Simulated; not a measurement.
# NbN: stress in a strained cell

Aim: deform NbN (equal xy, yz and zx engineering shear strains of -1 %) and compute stress, forces and field gradients with LAPW, PAW and all-electron datasets made for the crystal.

Program: an electronic-structure code. Level of theory: DFT LDA, scalar-relativistic. These are calculated values, not measurements.

### Step 1. The starting structure

It takes space group P6_3/mmc (No. 194, hexagonal). Conventional cell: a = 2.967 Å, b = 2.967 Å, c = 5.538 Å, α = 90.00°, β = 90.00°, γ = 120.00°. Nb (site symmetry -6m2) has 6 N at 2.20 Å in its first shell of neighbours. N (site symmetry -3m) has 6 Nb at 2.20 Å in its first shell of neighbours.

As a file:

```
CELL_PARAMETERS angstrom
2.96700 0.00000 0.00000
-1.48350 2.56950 0.00000
0.00000 0.00000 5.53800
ATOMIC_POSITIONS crystal
Nb 0.33333 0.66667 0.25000
Nb 0.66667 0.33333 0.75000
N 0.00000 0.00000 0.00000
N 0.00000 0.00000 0.50000
```

Atoms are numbered in the order of the input: Nb1, Nb2, N3, N4.

### Step 2. The deformed structure

Space group P6_3/mmc before, P-1 after.

### Step 3. All-electron LAPW

Contents of input.yaml:

```yaml
crystal:
  lattice:
    - [2.9670011375, -0.0148350057, -0.0148350057]
    - [-1.4963480606, 2.5769158609, -0.005429989]
    - [-0.02769, -0.02769, 5.538]
  atoms:
    - { symbol: Nb, position: [0.3333333333, 0.6666666667, 0.25] }
    - { symbol: Nb, position: [0.6666666667, 0.3333333333, 0.75] }
    - { symbol: "N", position: [0.0, 0.0, 0.0] }
    - { symbol: "N", position: [0.0, 0.0, 0.5] }
kpoints:
  mp_grid: { grid: [13, 13, 6] }
  band_path:
    path:
      - [0.0, 0.0, 0.0]
      - [0.0, 0.0, 0.5]
      - [-0.5, 0.5, 0.0]
      - [0.0, 0.0, 0.0]
      - [0.0, -0.5, 0.0]
      - [-0.5, 0.0, 0.5]
      - [0.0, 0.0, 0.0]
      - [-0.5, 0.0, 0.0]
      - [0.0, -0.5, 0.5]
    npoints: 5
scf:
  occupations: { method: fermi_dirac, width: 0.03 }
hamiltonian:
  xc: lda
  pseudopotentials: { kind: all_electron, lapw: { basis_error: 0.0005 } }
output:
  forces: true
  stress: true
  eigenvalues: true
```

Command:

```console
$ dft run input.yaml --threads 1 --pin off --max-ram 4096MiB --backend cpu --events-out ev --progress --plain --runs-dir out
```

### Step 4. Frozen-core PAW

Contents of input.yaml:

```yaml
crystal:
  lattice:
    - [2.9670011375, -0.0148350057, -0.0148350057]
    - [-1.4963480606, 2.5769158609, -0.005429989]
    - [-0.02769, -0.02769, 5.538]
  atoms:
    - { symbol: Nb, position: [0.3333333333, 0.6666666667, 0.25] }
    - { symbol: Nb, position: [0.6666666667, 0.3333333333, 0.75] }
    - { symbol: "N", position: [0.0, 0.0, 0.0] }
    - { symbol: "N", position: [0.0, 0.0, 0.5] }
kpoints:
  mp_grid: { grid: [13, 13, 6] }
scf:
  occupations: { method: fermi_dirac, width: 0.03 }
hamiltonian:
  xc: lda
  pseudopotentials: { kind: paw }
output:
  forces: true
  stress: true
  eigenvalues: true
  efg: { contact_densities: true }
```

### Step 5. Datasets made for this crystal

input.yaml: that of step 4 with these lines changed.

```diff
@@ -16,3 +16,3 @@
   xc: lda
-  pseudopotentials: { kind: paw }
+  pseudopotentials: { kind: all_electron, datasets: crystal }
 output:
```

(Steps that only read results are left out.)

**Question.** What will these runs give? Wanted: pressure; largest shear or deviatoric stress.

The runs gave:

| quantity | value |
| --- | --- |
| pressure | LAPW -9.34, PAW -9.39, crystal datasets -9.34 GPa |
| largest shear or deviatoric stress (LAPW) | 2.05 GPa |

The largest part of the stress beyond the pressure is 2.05 GPa in size; the atoms are carried along and not relaxed. No run of the undeformed cell stands beside it, so pressure and stress hold what the given cell had before the change, as far as its symmetry allows. PAW: stress within 0.08 GPa of LAPW, forces within 1 meV/Å. Crystal datasets: stress within 0.01 GPa of LAPW, forces within 1 meV/Å.

Cost: 3 timed runs behind this (inputs of 4 atoms) took 21 s to 7.2 min of wall time each, on one thread of Arm Neoverse V2. The hosts were shared, and the program was a development build.
